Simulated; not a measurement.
MgO (P6_3/mmc) from a database structure, relaxed with r2SCAN, was run in a plane-wave code under altered settings. All numbers are computed, without spin polarisation but where a row says otherwise.

```yaml
crystal:
  lattice:
    - [3.48408, 0.00000, 0.00000]
    - [-1.74204, 3.01730, 0.00000]
    - [0.00000, 0.00000, 4.18532]
  atoms:
    - { symbol: Mg, position: [0.66667, 0.33333, 0.75000] }
    - { symbol: Mg, position: [0.33333, 0.66667, 0.25000] }
    - { symbol: O, position: [0.66667, 0.33333, 0.25000] }
    - { symbol: O, position: [0.33333, 0.66667, 0.75000] }
```

The base run's other keys:
```yaml
kpoints:
  mp_grid: { grid: [6, 6, 4] }
hamiltonian:
  xc: pbe
scf:
  occupations: { method: fixed }
  n_extra_bands: 5
```

It takes 6 iterations with 823 plane waves at 420 eV and 21 k points, and leaves a mean stress of +4.47 GPa. The gap over this mesh is 3.450 eV. It ran on 4 threads of Intel(R) Xeon(R) Processor @ 2.50GHz (Skylake/Cascade Lake), with other jobs on the host.

Outcomes, with energy and stress as changes against the base:
```tsv
setting	outcome	ΔF (meV/atom)	Δ mean stress (GPa)	gap on the mesh (eV)	iterations	wall time
scf.occupations: fermi_dirac 0.05	converged	0.0	0.00	3.450	6	1.6 s
scf.occupations: cold 0.2	converged	0.0	0.00	3.450	6	1.5 s
scf.mixing.ndim: 1	converged	0.0	0.00	3.450	14	1.9 s
basis.ecutwfc: 250	converged, warned	+1010	-1.15	3.359	6	0.94 s
kpoints.mp_grid.grid: [3, 3, 3]	converged	+3.5	-0.01	3.447	6	0.98 s
scf.occupations: methfessel_paxton 0.001	converged	0.0	0.00	3.450	6	1.5 s
kpoints.mp_grid.grid: [2, 2, 2]	converged	+46	+0.14	3.428	6	0.95 s
hamiltonian.dispersion: d3bj	converged	-248	-3.78	3.450	6	1.4 s
scf.occupations: cold 0.001	converged	0.0	0.00	3.450	6	1.6 s
basis.ecutwfc: 750	converged	-3.0	+0.01	3.451	6	2.2 s
basis.ecutwfc: 900	converged	-3.3	+0.01	3.451	6	2.6 s
hamiltonian.dispersion: rvv10	refused	–	–	–	–	0.06 s
magnetization.initial_magnetization: 6.0	refused	–	–	–	–	0.13 s
```
A dash marks a value that wasn't obtained or can't be compared. Stress is positive in compression. The base took 1.6 s.

- basis.ecutwfc: 250. 401 plane waves in place of 823. The free energy moves by +1010 meV an atom, the mean stress by -1.15 GPa and the gap on the mesh by -0.091 eV (to 3.359). The basis is too small: these are errors of the cutoff. Warned: cutoff below recommended.
- kpoints.mp_grid.grid: [3, 3, 3]. The free energy moves by +3.5 meV an atom, the mean stress by -0.01 GPa and the gap on the mesh by -0.003 eV (to 3.447). The mesh is too coarse.
- kpoints.mp_grid.grid: [2, 2, 2]. The free energy moves by +46 meV an atom, the mean stress by +0.14 GPa (single components by up to 1.9) and the gap on the mesh by -0.022 eV (to 3.428). The mesh is too coarse.
- hamiltonian.dispersion: d3bj. The free energy moves by -248 meV an atom, the mean stress by -3.78 GPa and the gap on the mesh by 0.000 eV (to 3.450). A pairwise correction adds to energy, forces and stress and leaves the bands alone.
- hamiltonian.dispersion: rvv10. The input is refused before any iteration. Error: inconsistent input (hamiltonian.dispersion, hamiltonian.xc): `dispersion: rvv10` has no transferable b for PBE exchange — Sabatini et al. (2013) fitted b=6.3 to rPW86, and the PBE refits of Peng & Perdew (2017) are task-dependent (b=6.6 S22 / b=10.0 layered). Use `xc: {exchange: rpw86, correlation […]
- magnetization.initial_magnetization: 6.0. It is rejected at once. Error: inconsistent input (scf.occupations.method, magnetization): a σ = 0 step fill (method: fixed, or a smearing width below the step floor) with no hard lock on the total moment puts the same N_el/2 bands in each spin channel, which gives a total moment of zero, but the starting moments sum to +6.0000 μB […]

Within 1 meV an atom, 0.1 GPa and 0.005 eV of the base stay: scf.occupations: fermi_dirac 0.05; scf.occupations: cold 0.2; scf.mixing.ndim: 1; scf.occupations: methfessel_paxton 0.001; scf.occupations: cold 0.001.
